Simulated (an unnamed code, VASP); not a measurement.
# Li2O in VASP and in the unnamed code

Contents of INCAR:

```
PREC = Accurate ; ENCUT = 520
EDIFF = 1E-6 ; ISMEAR = 0
SIGMA = 0.05 ; LREAL = F
LASPH = T ; NELM = 60
ALGO = Normal ; ISIF = 2
LWAVE = F ; LCHARG = T
GGA = PE ; LELF = T
LVHAR = T ; NBANDS = 13
```

Contents of KPOINTS:

```
Automatic mesh
0
Gamma
  8 8 8
```

Contents of POSCAR:

```
Li2O
1.0
    0.0000000000      2.2937142910      2.2937142910
    2.2937142910      0.0000000000      2.2937142910
    2.2937142910      2.2937142910      0.0000000000
Li O
2 1
Direct
    0.2557503282      0.2442496718      0.2442496718
    0.7557503282      0.7442496718      0.7442496718
   -0.0049887215      0.0049887215      0.0049887215
```

Input for the unnamed code:

```yaml
crystal:
  lattice:
    - [0.0, 2.293714291, 2.293714291]
    - [2.293714291, 0.0, 2.293714291]
    - [2.293714291, 2.293714291, 0.0]
  atoms:
    - { symbol: Li, position: [0.2557503282, 0.2442496718, 0.2442496718] }
    - { symbol: Li, position: [0.7557503282, 0.7442496718, 0.7442496718] }
    - { symbol: O, position: [-0.0049887215, 0.0049887215, 0.0049887215] }
basis:
  ecutwfc: 520.0
kpoints:
  mp_grid: { grid: [8, 8, 8] }
hamiltonian:
  xc: pbe
scf:
  occupations: { method: gaussian, width: 0.05 }
output:
  forces: true
  stress: true
  eigenvalues: true
```

Change from the starting cell: mode 4 frozen in at -0.027 Å, equal normal strain along x, y and z -0.0083.

Alike in both runs: task single point; functional PBE; k mesh 8 × 8 × 8; occupations gaussian, width 0.05 eV; no spin polarisation.

|  | VASP | unnamed code |
| --- | --- | --- |
| version | VASP 6.6.1 | unnamed code |
| potentials or method | VASP PAW PBE potentials, release 64 (Li_sv, O) | scalar-relativistic, plane waves, PAW |
| plane-wave cutoff (eV) | 520 | 520 |
| valence electrons in the cell | 12 | 12 |

The unnamed code gave:

| Property | Result |
| --- | --- |
| gap on the k mesh at the Fermi level (eV) | 5.03 |
| least direct gap on the mesh (eV) | 5.42 |
| rms of the force components (eV/Å) | 0.108 |

Problem. What did VASP give for the same quantities?

Solution. gap on the k mesh at the Fermi level (eV): 5.01; least direct gap on the mesh (eV): 5.42; rms of the force components (eV/Å): 0.113.

Atom by atom the forces differ by 0.005 eV/Å (rms over components). The functional is the same, so the differences come from potentials, cutoffs and numerics.

 A k mesh can miss the band edges.

Time and hardware:

- unnamed code: 1.5 s of wall time on 1 thread of an Arm Neoverse V2, started by `dft run input.yaml --threads 1 --pin off --max-ram 2048MiB --backend cpu --events-out ev --progress --plain --runs-dir out`.

Each run was timed once on a host shared with other jobs, which can slow it. A run may also have computed things that aren't shown. The unnamed code was a development build.
